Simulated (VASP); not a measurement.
Runs of VASP 6.6.1 on LaP. The structure is cubic, space group Fm-3m (No. 225). Conventional cell: a = 6.025 Å, b = 6.025 Å, c = 6.025 Å, α = 90.00°, β = 90.00°, γ = 90.00°. Around La (site symmetry m-3m) lie 6 P at 3.01 Å. Around P (site symmetry m-3m) lie 6 La at 3.01 Å. 

```csv
level,gap on the mesh (eV),pressure (GPa),relaxed volume (Å³/atom)
RPBE+D3,none,0.0,27.62
RPBE+D4,none,0.0,26.99
PBEsol+D4,none,0.0,(a)
revPBE+D3(BJ),none,0.0,26.44
PBEsol+rVV10,none,0.0,(b)
revPBE+D3,none,0.0,27.05
RPBE+D3(BJ),none,0.0,21.69
revPBE+D4,none,0.0,(c)
```

Alike in all rows: task relaxation of cell and atoms; potentials or basis VASP PAW PBE potentials, release 64 (La, P); no spin polarisation; cell relaxed; k mesh 8 × 8 × 8; cutoff (eV) 600; smearing fermi-dirac 0.05 eV.

Problem. Fill in the values left out.

Solution. (a) 26.27; (b) 26.58; (c) 26.90.

Caveats: the PAW data sets were made with another functional, which shifts forces and pressure a little; pairwise dispersion overbinds metals, which lowers pressure and volume; the volume moved by over 15 % at a fixed basis, so the end points are rough (some runs); the volume moved by -21 % from the deposited cell, more than functionals usually miss (some runs).

A k mesh can miss the band edges, and the runs leave out spin-orbit coupling on La.

A gap of «none» marks a metal or a gap under the smearing width.

Runs at the PBE level aren't shown here.

Cost: 8 timed runs behind this (inputs of 2 atoms) took 45 s to 4.6 min of wall time each (median 95 s), on one MPI rank of Intel Xeon 6975P-C (Granite Rapids). Of these: revPBE+D4 cell relaxation, 45 s; RPBE+D3 cell relaxation, 57 s; revPBE+D3(BJ) cell relaxation, 58 s; RPBE+D4 cell relaxation, 1.7 min; PBEsol+D4 cell relaxation, 3.2 min; RPBE+D3(BJ) cell relaxation, 4.6 min. This isn't a like-for-like benchmark. The hosts were shared with other jobs.
